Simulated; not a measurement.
The computed numbers are results of PBE with spin–orbit coupling (two-component spinors) in a plane-wave PAW code at 420 eV, 8×8×4 k-mesh, Gaussian smearing of 0.05 eV. The datasets are the program's generated set soft_2.

A compound CaMn2X2 has these computed properties.

| Quantity | Value |
| --- | --- |
| Space group | P-3m1 (No. 164) |
| Conventional cell | a = 3.983 Å, b = 3.983 Å, c = 6.996 Å, α = 90.00°, β = 90.00°, γ = 120.00° |
| Volume | 19.22 Å³/atom |
| Band gap | zero (metallic) |
| Density of states at the Fermi level | 0.73 states/(eV·atom) |
| Magnetic state | ferromagnetic (the only order tried) |
| Site spin moments | Mn 2.40 μB |
| Spin moment of the cell | 5.10 μB |
| Bulk modulus (Birch–Murnaghan) | 67 GPa |

Spin axis [001].

Sites: X on 2d, Ca on 1a, Mn on 2d.

Task: Which element is X?
A. Ge
B. Br
C. As
D. Ga

Result: C. X is As, so the compound is CaMn2As2.

The chain of runs began from a structure of the Materials Project database, expanded in volume; all values here are this work's own. Such entries can be computed or ordered models and not known phases.

The moments change along the equation of state, so B0 holds a magnetic softening and is less sure. Site moments are of spin, integrated over Gaussian weights of 0.5 Å, which gives about a tenth less on f atoms than spheres do. No antiparallel order was tried.

Time and hardware: 6 of the runs behind this (inputs of 5 atoms) took 52 to 79 s of wall time each (median 60 s), on 4 threads of Intel Xeon 6975P-C (Granite Rapids). Launch command: `dft run input.yaml --threads 4 --pin off --max-ram 7168MiB --backend cpu --events-out ev --progress --plain --runs-dir out`. The hosts were shared, and the program was a development build.
